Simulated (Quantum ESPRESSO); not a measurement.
Crystal: TaRu.

```
CELL_PARAMETERS angstrom
1.65412 -2.34161 0.00000
1.65412 2.34161 0.00000
0.00000 0.00000 4.16242
ATOMIC_POSITIONS crystal
Ta 0.50000 0.50000 0.50000
Ru 0.00000 0.00000 0.00000
```

The cell comes from a database or a generator and needn't be the stable form of this composition.

```yaml
Program: Quantum ESPRESSO 7.5
Task: single point
Functional: PBE
Potentials_or_basis: SSSP 1.3 efficiency PBE
Cutoff: 816 eV
Density_cutoff: 5987 eV
k_mesh: 10 × 10 × 7
Occupations: fermi-dirac, width 0.05 eV
Spin: no spin polarisation
```

On this cell: pressure -1.0 GPa; largest force under 0.003 eV/Å; band gap on the k mesh none (metal or under the smearing width).

The same run follows on a disturbed copy (atoms moved at random, drawn with an rms of 0.05 Å):

```xyz
2
Lattice="1.6541 -2.3416 0.0000 1.6541 2.3416 0.0000 0.0000 0.0000 4.1624" Properties=species:S:1:pos:R:3 pbc="T T T"
Ta    1.6834    0.0026    2.0644
Ru   -0.0193   -0.0762   -0.0576
```

Question: What changes?

Answer: The energy (extrapolated to zero smearing) moves by +12.5 meV/atom; pressure -0.6 GPa; largest force 0.538 eV/Å; band gap on the k mesh none (metal or under the smearing width).

Forces on the atoms (eV/Å):
```
Ta  -0.215 -0.288 -0.401
Ru   0.215  0.288  0.401
```

Stress tensor (GPa, compression positive):
```
 0.39 -0.10  0.22
-0.10 -2.25  0.22
 0.22  0.22  0.17
```

Run times: of two timed runs behind this (PBE single point; inputs of 2 atoms), the shorter needed 41 s of wall time and the longer 1.9 min, on one thread of Intel Xeon Platinum 8488C (Sapphire Rapids). Launch command: `OMP_NUM_THREADS=1 pw.x -in pw.in > pw.out`. The hosts were shared with other jobs.
